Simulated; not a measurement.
All cells below were computed with PBE (plane-wave PAW, no spin polarisation, atoms fixed as given).

Question: Which of them gave these results: gap on the mesh 0.75 eV, pressure 4.5 GPa, largest force 0.31 eV/Å, largest positive Bader charge +0.72 e?
A.
CdSe (420 eV, 7×7×4 mesh on the cell that ran, as a rule the primitive one, fermi-dirac 0.1 eV)
```
Cd Se
1.0
     4.26601    0.00000    0.00000
    -2.13301    3.69447    0.00000
     0.00000    0.00000    6.96451
Cd Se
2 2
Direct
  0.33333 0.66667 0.00000
  0.66667 0.33333 0.50000
  0.33333 0.66667 0.38500
  0.66667 0.33333 0.88500
```
B.
BeBr2 (420 eV, 6×6×6 mesh on the cell that ran, as a rule the primitive one, fermi-dirac 0.1 eV)
```
Br Be
1.0
     0.00000    0.00000    5.41227
     5.47233    0.00000    0.00000
     2.73616    5.07730   -2.70614
Br Be
4 2
Direct
  0.11171 0.09529 0.22342
  0.88829 0.90471 0.77658
  0.38829 0.31871 0.77658
  0.61171 0.68129 0.22342
  0.25000 0.00000 0.00000
  0.75000 0.00000 0.00000
```
C.
SeBr (420 eV, 2×6×6 mesh on the cell that ran, as a rule the primitive one, fermi-dirac 0.1 eV)
Space group Aea2 (No. 41). a = 14.138 Å, b = 6.777 Å, c = 5.335 Å, α = 90.00°, β = 90.00°, γ = 90.00°
```csv
atom,site,symmetry,x,y,z
Br,8b,1,0.1664,0.5611,0.5000
Se,8b,1,0.0518,0.1277,0.3126
```

Answer: A. The others gave SeBr: gap 1.64 eV, 2.0 GPa; BeBr2: gap 5.46 eV, 6.9 GPa.

Origins: SeBr, a database entry at a rescaled volume; CdSe, a database entry at a rescaled volume; BeBr2, a known structure type with other elements, at an estimated volume.

Cost: 3 timed runs behind this (inputs of 4 to 8 atoms) took 59 s to 3 min of wall time each, on one thread (processor not recorded). The program was a development build.
